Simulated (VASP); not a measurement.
Runs of VASP 6.6.1 on Al2Ru. It takes space group I4/mmm (No. 139, tetragonal). The conventional cell has a = 3.121 Å, b = 3.121 Å, c = 8.444 Å, α = 90.00°, β = 90.00°, γ = 90.00°. Ru (site symmetry 4/mmm) has 10 Al at 2.58 to 2.88 Å as nearest neighbours. Al (site symmetry 4mm) is surrounded by 5 Ru at 2.58 to 2.88 Å and 5 Al at 2.69 Å. The cell comes from a database or a generator and needn't be the stable form of this composition.

| task | level | potentials or basis | spin | cell | k mesh | cutoff (eV) | smearing | gap on the mesh (eV) | pressure (GPa) | largest force (eV/Å) |
| --- | --- | --- | --- | --- | --- | --- | --- | --- | --- | --- |
| single point | PBE | VASP PAW PBE potentials, release 64 (Ru_pv, Al) | off | as given | 10 × 10 × 10 | 900 | methfessel-paxton 0.05 eV | none | 4.0 | (a) |
| density of states | PBE+D3(BJ) | VASP PAW PBE potentials, release 64 (Ru_pv, Al) | SOC, no magnetisation | cell strained at random at fixed volume | 9 × 9 × 9 | 520 | methfessel-paxton 0.1 eV | - | -1.5 | 0.13 |
| relaxation of cell and atoms | r2SCAN+rVV10 | VASP PAW PBE potentials, release 64 (Ru_pv, Al) | off | relaxed | 12 × 12 × 12 | 600 | methfessel-paxton 0.1 eV | none | 0.0 | - |
| single point | PBEsol | VASP PAW PBE potentials, release 64 (Ru, Al) | off | as given | 12 × 12 × 12 | 500 | gaussian 0.02 eV | none | -0.3 | 0.03 |

Problem. Estimate the missing entries.

Solution. (a) 0.06.

Caveats: the PAW data sets were made with another functional, which shifts forces and pressure a little (some runs); pairwise dispersion overbinds metals, which lowers pressure and volume (some runs).

A k mesh can miss the band edges, and rows without SOC leave out spin-orbit coupling on Ru.

A gap of «none» marks a metal or a gap under the smearing width.

The runs don't all hold the same shells in valence.

Run times: 4 timed runs behind this (inputs of 3 atoms) took 2.1 to 24 min of wall time each, on one MPI rank of Intel Xeon 6975P-C (Granite Rapids) or Intel Xeon Platinum 8488C (Sapphire Rapids). For example: PBEsol single point, 2.1 min; PBE single point, 2.5 min. Each time covers all that its run computed. The hosts were shared with other jobs, which can slow a run.
